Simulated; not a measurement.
This script for relaxations under a series of pressures of Si, space group P6/mmm with the program's Python interface holds a mistake.

`compress_si.py`
```python
"""Cell of Si under pressure."""

import dft as az
from ase import Atoms
import numpy as np
import pandas as pd

CUTOFF_EV = 600
K_DENSITY = 4.5
OCCUPATIONS = "cold"

def edges_and_angles(cell):
    cell = np.asarray(cell)
    a, b, c = np.linalg.norm(cell, axis=1)
    cosines = cell[1] @ cell[2] / (b * c), cell[0] @ cell[2] / (a * c), cell[0] @ cell[1] / (a * b)
    return (a, b, c, *np.degrees(np.arccos(cosines)))

atoms = Atoms(
    ["Si"],
    scaled_positions=[
        [0.0, 0.0, 0.0],
    ],
    cell=[
        [2.527, 0.0, 0.0],
        [-1.2635, 2.1884462, 0.0],
        [0.0, 0.0, 2.373],
    ],
    pbc=True,
)
structure = az.Crystal.from_ase(atoms)

model = (
    structure.calculation()
    .functional(az.Functional.R2SCAN)
    .pseudopotentials("paw")
    .basis(CUTOFF_EV)
    .kpoints(density=K_DENSITY)
    .occupations(OCCUPATIONS)
)

# H = F + PV, with 1 GPa A^3 = 1/160.21766 eV
rows = []
for pressure in [0, 10, 20, 30, 40]:
    done = model.relax(cell=True, pressure=pressure, max_steps=30, force_tolerance=-0.01).run(threads=1, backend="cpu")
    cell = done.lattice.cell_ang
    n_atoms = len(done.lattice.sites)
    volume = abs(np.linalg.det(cell)) / n_atoms
    enthalpy = done.report["free_energy_ev"] / n_atoms + pressure * volume / 160.21766
    rows.append((pressure, volume, enthalpy, *edges_and_angles(cell)))
    print(f"{pressure} GPa done: {volume:.4f} A^3/atom")

table = pd.DataFrame(rows, columns=["P_GPa", "V_A3_atom", "H_eV_atom", "a", "b", "c", "alpha", "beta", "gamma"])
print(table.round(4).to_string(index=False))
p, v = np.array([row[0] for row in rows], float), np.array([row[1] for row in rows])
print("mean bulk modulus between rows (GPa):", np.round(-np.diff(p) / np.diff(np.log(v)), 1))
```

`python compress_si.py` gives:
```text
Traceback (most recent call last):
  File "compress_si.py", line 44, in <module>
    done = model.relax(cell=True, pressure=pressure, max_steps=30, force_tolerance=-0.01).run(threads=1, backend="cpu")
  ...
dft.RefusalError: invalid value for `relax.f_tol`: must be finite and > 0; got -0.01 eV/Å
```
(Library frames cut from the traceback.)

What is wrong, and how is it mended?

The fault: force tolerance negative. Mended:

```diff
--- before
+++ after
@@ -43,3 +43,3 @@
 for pressure in [0, 10, 20, 30, 40]:
-    done = model.relax(cell=True, pressure=pressure, max_steps=30, force_tolerance=-0.01).run(threads=1, backend="cpu")
+    done = model.relax(cell=True, pressure=pressure, max_steps=30).run(threads=1, backend="cpu")
     cell = done.lattice.cell_ang
```

The mended script runs so:

```console
$ python compress_si.py
0 GPa done: 14.9456 A^3/atom
10 GPa done: 13.8335 A^3/atom
20 GPa done: 13.0585 A^3/atom
30 GPa done: 12.4511 A^3/atom
40 GPa done: 11.9591 A^3/atom
 P_GPa  V_A3_atom  H_eV_atom      a      b      c  alpha  beta  gamma
     0    14.9456  -638.6267 2.6318 2.6318 2.4917   90.0  90.0  120.0
    10    13.8335  -637.7311 2.5640 2.5640 2.4297   90.0  90.0  120.0
    20    13.0585  -636.8930 2.5135 2.5135 2.3868   90.0  90.0  120.0
    30    12.4511  -636.0976 2.4723 2.4723 2.3521   90.0  90.0  120.0
    40    11.9591  -635.3364 2.4377 2.4377 2.3239   90.0  90.0  120.0
mean bulk modulus between rows (GPa): [129.3 173.4 210.  248. ]
```

What to keep in mind:
- Total energies depend on the potentials; only differences at equal settings carry meaning.
- At a fixed pressure a relaxation lowers the enthalpy F + PV, while F alone can rise.
- The mesh is modest for a metal, so energies can be off by several to tens of meV an atom and pressures by half a GPa or more; differences at equal mesh fare better.
- This isn't the structure that Si takes at ambient conditions.
- Symmetry holds the cell in this phase, whether or not it is the stable one at each pressure.
- Wall time of the script: 46 s on 1 thread of Intel(R) Xeon(R) Processor @ 2.30GHz (shared host), peak memory 0.59 GiB.
